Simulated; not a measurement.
## Which way does HgBr2 + MgI2 ⇌ HgI2 + MgBr2 run?

Plane-wave DFT with scalar-relativistic PAW potentials, cutoff 420 eV, Γ-centred meshes chosen by cell and gap, Gaussian smearing with energies taken to zero width. Every cell was relaxed (cell and atoms) in a run of its own, within the symmetry of its start. Functional: PBE.

Total energies hold large constants for each element; a whole number of eV per atom of each element is taken off below, which cancels in a balanced reaction.

```tsv
compound	lowest structure computed	structures tried	V (Å³/atom)	gap on mesh (eV)	E (eV per formula unit, common shift removed)
HgBr2	Cmc2_1	8	40.05	2.66	-2.2691
MgI2	P-3m1	6	40.24	3.63	-2.8225
HgI2	Cmc2_1	2	49.63	2.41	-1.1733
MgBr2	P-3m1	6	31.66	4.47	-4.6928
```

Work out the reaction energy at 0 K.

ΔE = E(HgI2) + E(MgBr2) − E(HgBr2) − E(MgI2) = -0.774 eV, or -75 kJ per mole of reaction (-129 meV/atom). The right side is lower: Hg takes I and Mg takes Br. Pauling's electronegativities (Mg 1.31, Hg 2.0; Br 2.96, I 2.66) would pair Mg with Br, the most ionic bond; the result follows that. All four are computed as solids; where they are solids at ordinary conditions entropy changes little. A lower structure that wasn't tried would shift the value, and mixed crystals may lie lower than either side.

Spin-orbit coupling is left out, which matters for the bands of heavy elements. An odd mesh misses points on the zone edge, so a gap read on it can be too wide. Each cell of HgBr2, HgI2, MgBr2, MgI2 holds layers, and where no dispersion correction was added their binding is poorly described.

Timing: 4 timed runs behind this (PBE cell relaxation; inputs of 3 to 6 atoms) needed 6.6 s to 2.9 min of wall time each, on one thread of various Arm Neoverse processors (where recorded). Launch command of the longest: `dft run input.yaml --threads 1 --pin off --max-ram 2560MiB --backend cpu --events-out ev --progress --plain --runs-dir out`. Some hosts were shared with other jobs. The program was a development build.
